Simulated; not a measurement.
Relax this structure to zero stress and force, keeping its symmetry:

```cif
data_structure
_symmetry_space_group_name_H-M 'P 1'
_symmetry_Int_Tables_number 1
_cell_length_a 5.3268
_cell_length_b 5.3268
_cell_length_c 5.3268
_cell_angle_alpha 90.000
_cell_angle_beta 90.000
_cell_angle_gamma 90.000
_cell_volume 151.15
loop_
_atom_site_label
_atom_site_type_symbol
_atom_site_fract_x
_atom_site_fract_y
_atom_site_fract_z
_atom_site_occupancy
S1 S 0.00000 0.00000 0.00000 1
S2 S 0.50000 0.50000 0.50000 1
Au1 Au 0.25000 0.25000 0.25000 1
Au2 Au 0.25000 0.75000 0.75000 1
Au3 Au 0.75000 0.75000 0.25000 1
Au4 Au 0.75000 0.25000 0.75000 1
```

Method: DFT PBE, scalar-relativistic, plane waves, PAW.

Plane waves to 420 eV, a k mesh through Γ of 6×6×6 on the computed 6-atom cell and Gaussian smearing (0.02 eV); no spin polarisation.

Question: What does it relax to?

Answer: The volume doesn't move by more than 0.01 Å³/atom to 25.19 Å³/atom, and the energy changes by under 0.1 meV/atom. Final structure:
```xyz
6
Lattice="5.3268 0.0000 0.0000 0.0000 5.3268 0.0000 0.0000 0.0000 5.3268" Properties=species:S:1:pos:R:3 pbc="T T T"
S     0.0000    0.0000    0.0000
S     2.6634    2.6634    2.6634
Au    1.3317    1.3317    1.3317
Au    1.3317    3.9951    3.9951
Au    3.9951    3.9951    1.3317
Au    3.9951    1.3317    3.9951
```

Spin–orbit coupling is left out, which can shift energies with elements as heavy as these.

Cost: 1 run of about 0.29 core-minutes, on Arm Neoverse V2 (shared hosts).